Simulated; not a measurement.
Sc3InB:

```
In Sc B
1.0
     4.56000    0.00000    0.00000
     0.00000    4.56000    0.00000
     0.00000    0.00000    4.56000
In Sc B
1 3 1
Direct
  0.00000 0.00000 0.00000
  0.50000 0.50000 0.00000
  0.50000 0.00000 0.50000
  0.00000 0.50000 0.50000
  0.50000 0.50000 0.50000
```

```yaml
Program: an electronic-structure code
Task: single point
Functional: PBE
Potentials_or_basis: built-in PAW
Cutoff: "420 eV (not typed: the program's choice for these potentials)"
k_mesh: 6 × 6 × 6
Occupations: fermi-dirac, width 0.05 eV
Spin: no spin polarisation
```

On this cell: pressure 7.7 GPa; largest force zero by symmetry; band gap on the k mesh none (metal or under the smearing width).

The same run follows on a disturbed copy (atoms moved at random, drawn with an rms of 0.05 Å):

```
In Sc B
1.0
     4.56000    0.00000    0.00000
     0.00000    4.56000    0.00000
     0.00000    0.00000    4.56000
In Sc B
1 3 1
Direct
  0.00257 0.99274 0.99653
  0.48751 0.50206 0.00392
  0.50486 0.99639 0.50738
  0.00494 0.49335 0.49098
  0.50621 0.50304 0.50583
```

What does the disturbed cell give?

The energy (extrapolated to zero smearing) moves by +4.7 meV/atom; pressure 7.7 GPa; largest force 0.333 eV/Å; band gap on the k mesh none (metal or under the smearing width).

Forces on the atoms (eV/Å):
```
In  -0.093  0.087  0.065
Sc   0.307 -0.103 -0.080
Sc   0.048  0.212 -0.069
Sc  -0.170  0.025  0.174
B   -0.092 -0.220 -0.089
```

Stress tensor (GPa, compression positive):
```
 7.59 -0.06 -0.05
-0.06  7.77 -0.05
-0.05 -0.05  7.62
```

Timing: of two timed runs behind this (PBE single point; inputs of 5 atoms), the shorter needed 2.6 s of wall time and the longer 14 s, on 2 threads of Intel Xeon Platinum 8259CL (Skylake/Cascade Lake). Launch command: `dft run input.yaml --threads 2 --pin off --max-ram 5120MiB --backend cpu --events-out ev --progress --plain --runs-dir out`. The hosts were shared, and the program was a development build.
